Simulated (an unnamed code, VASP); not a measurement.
# LaH3O3: VASP beside the unnamed code

The input INCAR:

```
SYSTEM = LaH3O3
ALGO = Normal
EDIFF = 1E-8
ENCUT = 520
GGA = PE
ISIF = 2
ISMEAR = -1
LASPH = .True.
LCHARG = .False.
LEFG = .True.
LREAL = .False.
LWAVE = .False.
NBANDS = 45
NELM = 60
PREC = Accurate
SIGMA = 0.02
```

Contents of KPOINTS:

```
k-points
0
Gamma
  4 4 6
  0 0 0
```

File POSCAR:

```
LaH3O3
1.0
    6.5144924707      0.0000000000      0.0000000000
   -3.2572462353      5.6417159724      0.0000000000
    0.0000000000      0.0000000000      3.8345782700
La H O
2 6 6
Direct
    0.3333333333      0.6666666667      0.3166387200
    0.6666666667      0.3333333333      0.8166387200
    0.8678281600      0.7248733100      0.3494781900
    0.8570451500      0.1321718400      0.3494781900
    0.2751266900      0.1429548500      0.3494781900
    0.1321718400      0.2751266900      0.8494781900
    0.1429548500      0.8678281600      0.8494781900
    0.7248733100      0.8570451500      0.8494781900
    0.9194733000      0.6115369900      0.3061727000
    0.6920636900      0.0805267000      0.3061727000
    0.3884630100      0.3079363100      0.3061727000
    0.0805267000      0.3884630100      0.8061727000
    0.3079363100      0.9194733000      0.8061727000
    0.6115369900      0.6920636900      0.8061727000
```

Input for the unnamed code:

```yaml
crystal:
  lattice:
    - [6.5144924707, 0.0, 0.0]
    - [-3.2572462353, 5.6417159724, 0.0]
    - [0.0, 0.0, 3.83457827]
  atoms:
    - { symbol: La, position: [0.3333333333, 0.6666666667, 0.31663872] }
    - { symbol: La, position: [0.6666666667, 0.3333333333, 0.81663872] }
    - { symbol: H, position: [0.86782816, 0.72487331, 0.34947819] }
    - { symbol: H, position: [0.85704515, 0.13217184, 0.34947819] }
    - { symbol: H, position: [0.27512669, 0.14295485, 0.34947819] }
    - { symbol: H, position: [0.13217184, 0.27512669, 0.84947819] }
    - { symbol: H, position: [0.14295485, 0.86782816, 0.84947819] }
    - { symbol: H, position: [0.72487331, 0.85704515, 0.84947819] }
    - { symbol: O, position: [0.9194733, 0.61153699, 0.3061727] }
    - { symbol: O, position: [0.69206369, 0.0805267, 0.3061727] }
    - { symbol: O, position: [0.38846301, 0.30793631, 0.3061727] }
    - { symbol: O, position: [0.0805267, 0.38846301, 0.8061727] }
    - { symbol: O, position: [0.30793631, 0.9194733, 0.8061727] }
    - { symbol: O, position: [0.61153699, 0.69206369, 0.8061727] }
kpoints:
  mp_grid: { grid: [4, 4, 6] }
scf:
  occupations: { method: fermi_dirac, width: 0.02 }
hamiltonian:
  xc: pbe
  pseudopotentials: { kind: paw }
output:
  forces: true
  stress: true
  populations: true
  efg:
    quadrupole_moments_barn: { La: 0.206, H: 0.00285783, O: -0.02558 }
    contact_densities: true
```

The cell is a database's computed one.

Alike in both runs: task electric field gradients; functional PBE; k mesh 4 × 4 × 6; occupations fermi-dirac, width 0.02 eV; no spin polarisation.

|  | VASP | unnamed code |
| --- | --- | --- |
| version | VASP 6.6.1 | unnamed code |
| potentials or method | VASP PAW PBE potentials, release 64 (La, H, O) | plane-wave PAW, scalar-relativistic |
| plane-wave cutoff (eV) | 520 | 420 |
| valence electrons in the cell | 64 | 64 |

VASP gave:

| Quantity | Value |
| --- | --- |
| gap on the k mesh at the Fermi level (eV) | 3.84 |
| pressure (GPa) | 2.6 |
| largest component of the traceless stress (GPa) | 0.77 |
| rms of the force components (eV/Å) | 0.190 |
| Vzz of the field gradient on the site that differs most (V/Å²) | 121.8 |

Question: Estimate the unnamed code's values.

Answer: gap on the k mesh at the Fermi level (eV): 3.87; pressure (GPa): 2.7; largest component of the traceless stress (GPa): 0.51; rms of the force components (eV/Å): 0.120; Vzz of the field gradient on the site that differs most (V/Å²): 123.3.

Atom by atom the forces differ by 0.070 eV/Å (rms over components). The functional is the same, so the differences come from potentials, cutoffs and numerics. The unnamed code warned: «gradients_without_spin_orbit».

Caveats: spin-orbit coupling is left out, which moves the levels of the heavy elements. A k mesh can miss the band edges.

Time and hardware:

- unnamed code: 17 s of wall time on 1 thread of an Arm Neoverse V1, started by `dft run input.yaml --threads 1 --pin off --max-ram 2560MiB --backend cpu --events-out ev --progress --plain --runs-dir out`.

Each time is that of a single run on a host shared with other jobs, which can slow it. A run may also have computed things that aren't shown. The unnamed code was a development build.
